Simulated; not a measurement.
**SiO2: moving O off its site**

SiO2, I-42d, a = 5.027 Å, c = 7.379 Å. This isn't the usual stable structure of the compound. The program: PBE, PAW, 420 eV, Γ-centred 6×6×6 mesh on 6 atoms, Gaussian smearing 0.05 eV; no spin polarisation.

```yaml
crystal:
  lattice:
    - [-2.51337, 2.51337, 3.68939]
    - [2.51337, -2.51337, 3.68939]
    - [2.51337, 2.51337, -3.68939]
  atoms:
    - { symbol: Si, position: [0.00000, 0.00000, 0.00000] }
    - { symbol: Si, position: [0.75000, 0.25000, 0.50000] }
    - { symbol: O, position: [0.96701, 0.62500, 0.84201] }
    - { symbol: O, position: [0.37500, 0.21701, 0.34201] }
    - { symbol: O, position: [0.78299, 0.12500, 0.15799] }
    - { symbol: O, position: [0.87500, 0.03299, 0.65799] }
```

Atom 3 (O) moves by x along the unit vector (0.000, 1.000, 0.000), with its periodic images; all else is held. y is the free energy of the cell over the start, F the force along the path summed over the moved atoms.

```tsv
x (Å)	y (meV)	F (eV/Å)
-0.450	?	?
-0.300	326.8	1.93
-0.150	90.9	1.15
0.000	0.0	0.00
0.075	25.9	-0.70
0.150	106.8	-1.46
0.225	246.4	-2.26
0.300	446.5	-3.07
0.375	707.1	-3.87
0.450	1026.1	-4.63
```

Fit y = c2 x² + c3 x³ + c4 x⁴ to the energies of the other rows, give the force constant, and predict energy and force of the missing row.

Least squares on the rows shown. y = 4472.6 x² + 2217.3 x³ − 1984.4 x⁴. The force constant is 2 c2 = 8.95 eV/Å² (for all images moving together, not for a lone atom). The force −dy/dx at the missing row is 1.96 eV/Å (computed 2.43). At x = -0.450 the fit asked for gives 622.3 meV. The run gave 656.4 meV, so the fit is 34.1 meV too low, 3.3 % of the span of the series, against an rms of 0.5 meV on the fitted rows. The row lies outside the fitted range. With a term in x⁵ added, a fit to the same known rows predicts 645.8 meV, so most of the miss is curvature that the known rows already hold.

Cost: 10 of the runs behind this (PBE single point; inputs of 6 atoms) took 4.7 to 18 s of wall time each (median 11 s), on one thread of Arm Neoverse V2. Launch command: `dft run input.yaml --threads 1 --pin off --max-ram 2560MiB --backend cpu --events-out ev --progress --plain --runs-dir out`. The hosts were shared with other jobs. The program was a development build.
